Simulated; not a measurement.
**Perturbing Ca2MgWO6**

Base: a structure deposited in the COD whose atoms were relaxed with PBE, the cell held.

```
CELL_PARAMETERS angstrom
5.41990 0.00000 0.00000
0.00000 5.54790 0.00000
-5.40751 0.00000 7.71469
ATOMIC_POSITIONS crystal
Ca 0.76400 0.94962 0.75230
Ca 0.23600 0.44962 0.74770
Ca 0.23600 0.05038 0.24770
Ca 0.76400 0.55038 0.25230
Mg 0.00000 0.50000 0.00000
Mg 0.00000 0.00000 0.50000
W 0.50000 0.00000 0.00000
W 0.50000 0.50000 0.50000
O 0.16821 0.19583 0.95500
O 0.83179 0.69583 0.54500
O 0.83179 0.80417 0.04500
O 0.16821 0.30417 0.45500
O 0.25747 0.71489 0.94942
O 0.74253 0.21489 0.55058
O 0.74253 0.28511 0.05058
O 0.25747 0.78511 0.44942
O 0.64928 0.97170 0.24074
O 0.35072 0.47170 0.25926
O 0.35072 0.02830 0.75926
O 0.64928 0.52830 0.74074
```

Atom numbers follow the list; atoms alike are taken as one site, whose name carries the number of the first.

Level of theory: DFT, PBE, plane waves and PAW, scalar-relativistic, 420 eV cutoff, Γ-centred 5×4×3 k-points, Fermi–Dirac smearing 0.02 eV.

**Question.** Variant: x and y compressed by 4 %, ions at fixed fractional positions. What happens to the gradients (10²¹ V/m²)?

**Answer.** 

```json
{"site": "Ca", "atoms": "1, 2, 3, 4", "V_zz base": "-2.15", "η base": "0.17", "V_zz variant": "-2.43", "η variant": "0.38"}
{"site": "Mg", "atoms": "5, 6", "V_zz base": "-0.23", "η base": "0.81", "V_zz variant": "0.80", "η variant": "0.35"}
{"site": "W", "atoms": "7, 8", "V_zz base": "-3.10", "η base": "0.68", "V_zz variant": "23.8", "η variant": "0.17"}
{"site": "O9", "atoms": "9, 10, 11, 12", "V_zz base": "-1.29", "η base": "0.37", "V_zz variant": "1.86", "η variant": "0.21"}
{"site": "O13", "atoms": "13, 14, 15, 16", "V_zz base": "-1.46", "η base": "0.46", "V_zz variant": "1.16", "η variant": "0.44"}
{"site": "O17", "atoms": "17, 18, 19, 20", "V_zz base": "1.08", "η base": "0.72", "V_zz variant": "1.68", "η variant": "0.44"}
```

The largest change of V_zz along a kept axis is on Mg, from -0.23 to 0.80. The whole tensor moves most on W, by 24.53 along its most changed direction. In per cent, |V_zz| changes by +13 on Ca, +56 on O (all sites that start above 0.5, bar those whose gradient vanishes or changes sign or whose main axis turns by over 40°). Where |V_zz| stays above 0.1 and the axes keep their order, η moves most on O17, from 0.72 to 0.44. On Mg V_xx and V_yy change places (or their axes turn by over 50°), so the two values of η hide a larger change. V_zz changes sign on Mg (axis turned by 33°). On W, O13, O9 the largest principal value lies along another axis in the second run, so the two V_zz can't be compared directly.

Without spin–orbit coupling the gradients at and beside W can be off by some per cent, at some sites by more.
For the variant: At this changed cell the PBE pressure is 23 GPa. The atoms aren't relaxed in the changed cell (largest force 1.8 eV/Å).

Timing: of two timed runs behind this (inputs of 20 atoms), the shorter took 62 s of wall time and the longer 4.1 min, on one thread of AMD EPYC 7R43 (Zen 3). Launch command: `dft run input.yaml --threads 1 --pin off --max-ram 3072MiB --backend cpu --events-out ev --progress --plain --runs-dir out`. The hosts were shared with other jobs. The program was a development build.
